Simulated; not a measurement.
Computed with an electronic-structure code, DFT r2SCAN, scalar-relativistic, plane waves, PAW.

Structure of KIO$_{3}$:

```
CELL_PARAMETERS angstrom
3.11968 1.80115 2.65114
-3.11968 1.80115 2.65114
0.00000 -3.60229 2.65114
ATOMIC_POSITIONS crystal
K 0.50187 0.50187 0.50187
I 0.00627 0.00627 0.00627
O 0.60153 0.04677 0.04678
O 0.04677 0.04678 0.60153
O 0.04678 0.60153 0.04677
```

Plane waves to 500 eV, a k mesh through Γ of 6×6×6 on the computed 5-atom cell and Gaussian smearing (0.02 eV); no spin polarisation.

Levels along Γ–T–H2 | H0–L–Γ–S0 | S2–F–Γ, in eV from a zero inside the gap, sorted by energy at each point. Points in fractions of the primitive reciprocal vectors: Γ (0.000 0.000 0.000), T (0.500 0.500 0.500), H2 (0.526 0.474 0.500), H0 (0.500 -0.474 0.474), L (0.500 0.000 0.000), S0 (0.487 -0.487 0.000), S2 (0.513 0.000 0.487), F (0.500 0.000 0.500).
```
point k (1/Å, with 2π) band 19  band 20  band 21  band 22  band 23  band 24  band 25
    Γ             0.000    -3.13    -3.13    -3.13    -2.91     4.05     5.86     5.86
    -             0.593    -2.98    -2.98    -2.73    -2.66     3.64     3.64     4.31
    T             1.185    -2.73    -2.73    -2.40    -1.47     1.47     1.47     3.09
    -             1.211    -2.74    -2.73    -2.40    -1.47     1.47     1.47     3.10
   H2             1.237    -2.75    -2.74    -2.40    -1.48     1.48     1.50     3.11
   H0             1.237    -2.75    -2.74    -2.40    -1.48     1.48     1.50     3.11
    -             1.714    -3.31    -3.01    -2.68    -2.19     2.43     3.62     4.66
    L             2.192    -3.31    -3.18    -2.99    -2.76     3.09     5.39     5.53
    -             2.543    -3.34    -3.15    -2.94    -2.89     4.25     5.02     5.58
    Γ             2.895    -3.13    -3.13    -3.13    -2.91     4.05     5.86     5.86
    -             3.385    -3.42    -3.14    -2.90    -2.62     4.03     4.63     5.34
   S0             3.876    -3.22    -3.20    -2.52    -2.04     2.16     2.94     5.19
   S2             3.876    -3.22    -3.20    -2.52    -2.04     2.16     2.94     5.19
    -             3.889    -3.22    -3.20    -2.52    -2.04     2.16     2.94     5.19
    F             3.902    -3.22    -3.20    -2.52    -2.04     2.16     2.93     5.19
    -             4.392    -3.36    -3.09    -2.78    -2.77     3.97     4.22     5.25
    Γ             4.883    -3.13    -3.13    -3.13    -2.91     4.05     5.86     5.86
```

Spin-orbit coupling is left out, which matters for the bands of heavy elements.

Cost: 1 run of about 2 core-minutes, on Arm Neoverse V2 (shared hosts).